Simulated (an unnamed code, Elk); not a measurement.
## Where the states of MnAu lie

Space group P4/mmm (No. 123). a = 3.189 Å, b = 3.189 Å, c = 3.310 Å, α = 90.00°, β = 90.00°, γ = 90.00°
| atom | site | symmetry | x | y | z |
| --- | --- | --- | --- | --- | --- |
| Mn | 1d | 4/mmm | 0.5000 | 0.5000 | 0.5000 |
| Au | 1a | 4/mmm | 0.0000 | 0.0000 | 0.0000 |

The runs use the primitive cell with vectors (3.189, 0.000, 0.000), (0.000, 3.189, 0.000), (0.000, 0.000, 3.310) Å, to which the k mesh refers.

The cell is the one relaxed in the Materials Project (mp-12675), not relaxed further here; entries there can be hypothetical.

Runs of this kind can end on a higher state of the open shell or of the magnetic order, so this needn't be the ground state of the method.

No spin–orbit coupling, which matters for the heavy atoms here.

These are results of DFT, PBE, all-electron APW+lo, Dirac cores, scalar-relativistic bands in Elk 11.2.3 with local patches, not measurements.

Settings: a Γ-centred 9×9×9 k mesh, Fermi–Dirac smearing of 0.0544 eV, R·Kmax = 8 on the mean sphere radius, lmax = 10, spin-polarised from start moments Mn1 up, ending with a cell moment of 4.20 μB; the unnamed code's LAPW agrees with Elk's plain run of this crystal in finding no gap and within 0.2 μB a magnetic atom in the moment (where the two part, Elk's levels and gaps are left out).

Which of the resolved shells contributes most within 0.3 eV of the Fermi level?

Mn d, with 49 % of all states there; Au d follows with 12 %.

Where is the centre of the filled Au d states between -15 eV and the top of the filled states?

-4.43 eV from the Fermi level.

Tabulate the density of states.

States per eV and cell, averaged over 0.6 eV, from -9.0 to 6.4 eV, with energies (bin centres) from the Fermi level; empty bins are left out. The partial columns, the largest 5 alone, are parts inside the muffin-tin spheres by angular momentum, or the part between the spheres (interstitial), summed over atoms of an element and both spins.
```
E (eV)  spin-up  spin-down  Au d  Mn d  interstitial  Au s  Au p
  -8.8     0.04       0.01  0.00  0.00          0.03  0.02  0.00
  -8.2     0.10       0.06  0.00  0.00          0.08  0.05  0.00
  -7.6     0.15       0.11  0.01  0.00          0.12  0.09  0.01
  -7.1     0.26       0.19  0.05  0.01          0.19  0.13  0.01
  -6.5     0.81       0.40  0.43  0.06          0.39  0.21  0.02
  -5.9     1.51       1.12  1.54  0.19          0.60  0.16  0.03
  -5.3     2.34       2.04  3.05  0.35          0.75  0.08  0.05
  -4.8     2.28       2.27  3.41  0.40          0.57  0.05  0.05
  -4.2     1.77       2.27  3.07  0.34          0.45  0.06  0.06
  -3.6     0.87       0.95  1.05  0.30          0.29  0.06  0.08
  -3.0     1.41       0.47  0.63  0.87          0.23  0.06  0.05
  -2.4     4.03       0.32  0.88  2.92          0.37  0.07  0.07
  -1.9     2.35       0.23  0.45  1.80          0.20  0.05  0.04
  -1.3     0.62       0.30  0.21  0.46          0.13  0.03  0.05
  -0.7     0.32       0.75  0.16  0.40          0.28  0.04  0.12
  -0.1     0.35       0.77  0.15  0.48          0.28  0.04  0.11
   0.5     0.33       1.73  0.18  1.25          0.40  0.03  0.12
   1.0     0.29       1.97  0.14  1.63          0.33  0.02  0.08
   1.6     0.26       2.15  0.16  1.88          0.24  0.02  0.05
   2.2     0.22       0.90  0.08  0.78          0.15  0.02  0.05
   2.8     0.23       0.67  0.06  0.51          0.16  0.04  0.07
   3.3     0.25       0.47  0.05  0.29          0.16  0.08  0.07
   3.9     0.30       0.28  0.05  0.16          0.16  0.08  0.07
   4.5     0.36       0.30  0.05  0.14          0.19  0.11  0.08
   5.1     0.37       0.36  0.06  0.15          0.21  0.12  0.08
   5.7     0.43       0.40  0.07  0.13          0.27  0.11  0.10
   6.2     0.41       0.34  0.07  0.10          0.26  0.08  0.10
```

Wall time of the runs with 2 atoms in the input: unnamed code, 2.2 min on one thread of Arm Neoverse V2. Some hosts were shared with other jobs. The unnamed code was a development build.
